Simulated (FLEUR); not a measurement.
Here is a FLEUR MaX-R8.1 (later development tree) calculation.

The input inp.xml:

```xml
<?xml version="1.0" encoding="UTF-8" standalone="no"?>
<fleurInput fleurInputVersion="0.39">
   <comment>
      B2W                                                                                                 
   </comment>
   <calculationSetup>
      <cutoffs Kmax="4.71" Gmax="14.6" GmaxXC="14.6" numbands="0"/>
      <scfLoop itmax="60" minDistance="0.00001" maxIterBroyd="15" imix="Anderson" alpha="0.05" precondParam="0.0" spinf="2.0" sdNocoIR="T"/>
      <coreElectrons ctail="T" frcor="F" kcrel="0" coretail_lmax="0"/>
      <xcFunctional name="vwn" relativisticCorrections="F"/>
      <magnetism jspins="1"/>
      <soc l_soc="F" theta="0.0" phi="0.0" spav="F"/>
      <expertModes spex="0" secvar="F"/>
      <geometryOptimization l_f="F" forcealpha="1.0" forcemix="BFGS" epsdisp="0.00001" epsforce="0.00001"/>
      <ldaU l_linMix="F" mixParam="0.05" spinf="1.0"/>
   </calculationSetup>
   <cell>
      <bzIntegration valenceElectrons="34.0" mode="hist" fermiSmearingEnergy="0.00183747">
         <kPointListSelection listName="default-1"/>
         <!-- k-points included here -->
         <xi:include xmlns:xi="http://www.w3.org/2001/XInclude" href="kpts.xml"> </xi:include>
      </bzIntegration>
      <!-- symmetry operations included here -->
      <xi:include xmlns:xi="http://www.w3.org/2001/XInclude" href="sym.xml"> </xi:include>
      <bulkLattice scale="1.0">
         <bravaisMatrix>
            <row-1>    5.7069728962920001     0.0000000000000000     0.0000000000000000</row-1>
            <row-2>   -2.8534864481460001     4.9423835068433153     0.0000000000000000</row-2>
            <row-3>    0.0000000000000000     0.0000000000000000     5.7636646800299998</row-3>
         </bravaisMatrix>
      </bulkLattice>
   </cell>
   <atomSpecies>
      <species name="Tungsten (W)" element="W" atomicNumber="74">
         <mtSphere radius="2.53" gridPoints="837" logIncrement="0.016"/>
         <atomicCutoffs lmax="10" lnonsphr="10"/>
         <electronConfig flipSpins="F">
            <coreConfig>(1s1/2) (2s1/2) (2p1/2) (2p3/2) (3s1/2) (3p1/2) (3p3/2) (4s1/2) (3d3/2) (3d5/2) (4p1/2) (4p3/2) (4d3/2) (4d5/2)</coreConfig>
            <valenceConfig>(5s1/2) (5p1/2) (5p3/2) (6s1/2) (4f5/2) (4f7/2) (5d3/2) (5d5/2)</valenceConfig>
            <stateOccupation state="(5d3/2)" spinUp="0.800000" spinDown="0.800000"/>
            <stateOccupation state="(5d5/2)" spinUp="1.200000" spinDown="1.200000"/>
         </electronConfig>
         <energyParameters s="6" p="6" d="5" f="4"/>
         <lo type="SCLO" l="0" n="5" eDeriv="0"/>
         <lo type="SCLO" l="1" n="5" eDeriv="0"/>
         <lo type="SCLO" l="2" n="5" eDeriv="2"/>
         <lo type="SCLO" l="3" n="4" eDeriv="2"/>
      </species>
      <species name="Boron (B)" element="B" atomicNumber="5">
         <mtSphere radius="1.53" gridPoints="507" logIncrement="0.02"/>
         <atomicCutoffs lmax="8" lnonsphr="8"/>
         <electronConfig flipSpins="F">
            <coreConfig>(1s1/2)</coreConfig>
            <valenceConfig>(2s1/2) (2p1/2) (2p3/2)</valenceConfig>
            <stateOccupation state="(2p1/2)" spinUp="0.166667" spinDown="0.166667"/>
            <stateOccupation state="(2p3/2)" spinUp="0.333333" spinDown="0.333333"/>
         </electronConfig>
         <energyParameters s="2" p="2" d="3" f="4"/>
         <lo type="SCLO" l="0" n="2" eDeriv="2"/>
         <lo type="SCLO" l="1" n="2" eDeriv="2"/>
         <lo type="SCLO" l="2" n="3" eDeriv="2"/>
      </species>
   </atomSpecies>
   <atomGroups>
      <atomGroup species="Tungsten (W)">
         <relPos label="                   1">.0000000000 .0000000000 .0000000000</relPos>
         <force calculate="T" relaxXYZ="TTT"/>
      </atomGroup>
      <atomGroup species="Boron (B)">
         <relPos label="                   2">-1.000/3.000 1.000/3.000 1.000/2.000</relPos>
         <relPos label="                   3">1.000/3.000 -1.000/3.000 1.000/2.000</relPos>
         <force calculate="T" relaxXYZ="TTT"/>
      </atomGroup>
   </atomGroups>
   <output dos="F" band="F" slice="F">
      <checks vchk="F" cdinf="F"/>
      <bandDOS minEnergy="-.5*Htr" maxEnergy="0.5*Htr" sigma="0.015" storeEVData="T"/>
      <vacuumDOS vacdos="F" integ="F" star="F" nstars="0" locx1="0.0" locy1="0.0" locx2="0.0" locy2="0.0" nstm="0" tworkf="0.0"/>
      <unfoldingBand unfoldBand="F" supercellX="1" supercellY="1" supercellZ="1"/>
      <plotting iplot="0" polar="F">
         <plot TwoD="T" vec1="  1.0  0.0  0.0" vec2="  0.0  1.0  0.0" vec3="  0.0  0.0  1.0" zero="  0.0  0.0  0.0" file="plot"/>
      </plotting>
      <chargeDensitySlicing numkpt="0" minEigenval="0.0" maxEigenval="0.0" nnne="0" pallst="F"/>
      <specialOutput eonly="F"/>
      <moessbauerParams electricFieldGradient="T" isomerShift="T" coreHyperfine="T" valenceHyperfine="T"/>
      <magneticCircularDichroism mcd="F" energyLo="-10.0" energyUp="0.0"/>
   </output>
  <!-- We include the file relax.xml here to enable relaxations (see documentation) -->
  <xi:include xmlns:xi="http://www.w3.org/2001/XInclude" href="relax.xml"> <xi:fallback/> </xi:include>
</fleurInput>
```

The input crystal.txt:

```
B2W
&input cartesian=F /
3.0200000000  0.0000000000  0.0000000000
-1.5100000000  2.6153967194  0.0000000000
0.0000000000  0.0000000000  3.0500000000
1.8897261246
1.0 1.0 1.0

3
74 0.0000000000  0.0000000000  0.0000000000
5 0.6666666667  0.3333333333  0.5000000000
5 0.3333333333  0.6666666667  0.5000000000

&kpt div1=10 div2=10 div3=9 gamma=T /
```

inp.xml (bands)

```
<?xml version="1.0" encoding="UTF-8" standalone="no"?>
<fleurInput fleurInputVersion="0.39">
   <comment>
      B2W                                                                                                 
   </comment>
   <calculationSetup>
      <cutoffs Kmax="4.71" Gmax="14.6" GmaxXC="14.6" numbands="0"/>
      <scfLoop itmax="60" minDistance="0.00001" maxIterBroyd="15" imix="Anderson" alpha="0.05" precondParam="0.0" spinf="2.0" sdNocoIR="T"/>
      <coreElectrons ctail="T" frcor="F" kcrel="0" coretail_lmax="0"/>
      <xcFunctional name="vwn" relativisticCorrections="F"/>
      <magnetism jspins="1"/>
      <soc l_soc="F" theta="0.0" phi="0.0" spav="F"/>
      <expertModes spex="0" secvar="F"/>
      <geometryOptimization l_f="F" forcealpha="1.0" forcemix="BFGS" epsdisp="0.00001" epsforce="0.00001"/>
      <ldaU l_linMix="F" mixParam="0.05" spinf="1.0"/>
   </calculationSetup>
   <cell>
      <bzIntegration valenceElectrons="34.0" mode="hist" fermiSmearingEnergy="0.00183747">
         <kPointListSelection listName="path-1"/>
         <!-- k-points included here -->
         <xi:include xmlns:xi="http://www.w3.org/2001/XInclude" href="kpts.xml"> </xi:include>
      </bzIntegration>
      <!-- symmetry operations included here -->
      <xi:include xmlns:xi="http://www.w3.org/2001/XInclude" href="sym.xml"> </xi:include>
      <bulkLattice scale="1.0">
         <bravaisMatrix>
            <row-1>    5.7069728962920001     0.0000000000000000     0.0000000000000000</row-1>
            <row-2>   -2.8534864481460001     4.9423835068433153     0.0000000000000000</row-2>
            <row-3>    0.0000000000000000     0.0000000000000000     5.7636646800299998</row-3>
         </bravaisMatrix>
      </bulkLattice>
   </cell>
   <atomSpecies>
      <species name="Tungsten (W)" element="W" atomicNumber="74">
         <mtSphere radius="2.53" gridPoints="837" logIncrement="0.016"/>
         <atomicCutoffs lmax="10" lnonsphr="10"/>
         <electronConfig flipSpins="F">
            <coreConfig>(1s1/2) (2s1/2) (2p1/2) (2p3/2) (3s1/2) (3p1/2) (3p3/2) (4s1/2) (3d3/2) (3d5/2) (4p1/2) (4p3/2) (4d3/2) (4d5/2)</coreConfig>
            <valenceConfig>(5s1/2) (5p1/2) (5p3/2) (6s1/2) (4f5/2) (4f7/2) (5d3/2) (5d5/2)</valenceConfig>
            <stateOccupation state="(5d3/2)" spinUp="0.800000" spinDown="0.800000"/>
            <stateOccupation state="(5d5/2)" spinUp="1.200000" spinDown="1.200000"/>
         </electronConfig>
         <energyParameters s="6" p="6" d="5" f="4"/>
         <lo type="SCLO" l="0" n="5" eDeriv="0"/>
         <lo type="SCLO" l="1" n="5" eDeriv="0"/>
         <lo type="SCLO" l="2" n="5" eDeriv="2"/>
         <lo type="SCLO" l="3" n="4" eDeriv="2"/>
      </species>
      <species name="Boron (B)" element="B" atomicNumber="5">
         <mtSphere radius="1.53" gridPoints="507" logIncrement="0.02"/>
         <atomicCutoffs lmax="8" lnonsphr="8"/>
         <electronConfig flipSpins="F">
            <coreConfig>(1s1/2)</coreConfig>
            <valenceConfig>(2s1/2) (2p1/2) (2p3/2)</valenceConfig>
            <stateOccupation state="(2p1/2)" spinUp="0.166667" spinDown="0.166667"/>
            <stateOccupation state="(2p3/2)" spinUp="0.333333" spinDown="0.333333"/>
         </electronConfig>
         <energyParameters s="2" p="2" d="3" f="4"/>
         <lo type="SCLO" l="0" n="2" eDeriv="2"/>
         <lo type="SCLO" l="1" n="2" eDeriv="2"/>
         <lo type="SCLO" l="2" n="3" eDeriv="2"/>
      </species>
   </atomSpecies>
   <atomGroups>
      <atomGroup species="Tungsten (W)">
         <relPos label="                   1">.0000000000 .0000000000 .0000000000</relPos>
         <force calculate="T" relaxXYZ="TTT"/>
      </atomGroup>
      <atomGroup species="Boron (B)">
         <relPos label="                   2">-1.000/3.000 1.000/3.000 1.000/2.000</relPos>
         <relPos label="                   3">1.000/3.000 -1.000/3.000 1.000/2.000</relPos>
         <force calculate="T" relaxXYZ="TTT"/>
      </atomGroup>
   </atomGroups>
   <output dos="F" band="T" slice="F">
      <checks vchk="F" cdinf="F"/>
      <bandDOS minEnergy="-.5*Htr" maxEnergy="0.5*Htr" sigma="0.015" storeEVData="T"/>
      <vacuumDOS vacdos="F" integ="F" star="F" nstars="0" locx1="0.0" locy1="0.0" locx2="0.0" locy2="0.0" nstm="0" tworkf="0.0"/>
      <unfoldingBand unfoldBand="F" supercellX="1" supercellY="1" supercellZ="1"/>
      <plotting iplot="0" polar="F">
         <plot TwoD="T" vec1="  1.0  0.0  0.0" vec2="  0.0  1.0  0.0" vec3="  0.0  0.0  1.0" zero="  0.0  0.0  0.0" file="plot"/>
      </plotting>
      <chargeDensitySlicing numkpt="0" minEigenval="0.0" maxEigenval="0.0" nnne="0" pallst="F"/>
      <specialOutput eonly="F"/>
      <moessbauerParams electricFieldGradient="T" isomerShift="T" coreHyperfine="T" valenceHyperfine="T"/>
      <magneticCircularDichroism mcd="F" energyLo="-10.0" energyUp="0.0"/>
   </output>
  <!-- We include the file relax.xml here to enable relaxations (see documentation) -->
  <xi:include xmlns:xi="http://www.w3.org/2001/XInclude" href="relax.xml"> <xi:fallback/> </xi:include>
</fleurInput>
```

Potentials or basis: all-electron, FLAPW.

Run with:

```console
$ inpgen -f crystal.txt -profile fastHighL
$ # inp.xml edited to the form shown
$ fleur_MPI
$ fleur_MPI   # second run, on inp.xml (bands)
```

(1) Estimate the band gap along the path.

## Answers

(1) none (metal or under the smearing width).

Caveat: spin-orbit coupling is left out, which moves the levels of the heavy elements.

Cost: the LDA band structure behind this (3 atoms in its input) took 79 s of wall time on one thread of Intel Xeon at 2.5 GHz (Skylake/Cascade Lake). Command: `inpgen -f crystal.txt -profile fastHighL; fleur_MPI; fleur_MPI (bands)`. The host was shared, so the time is rough.
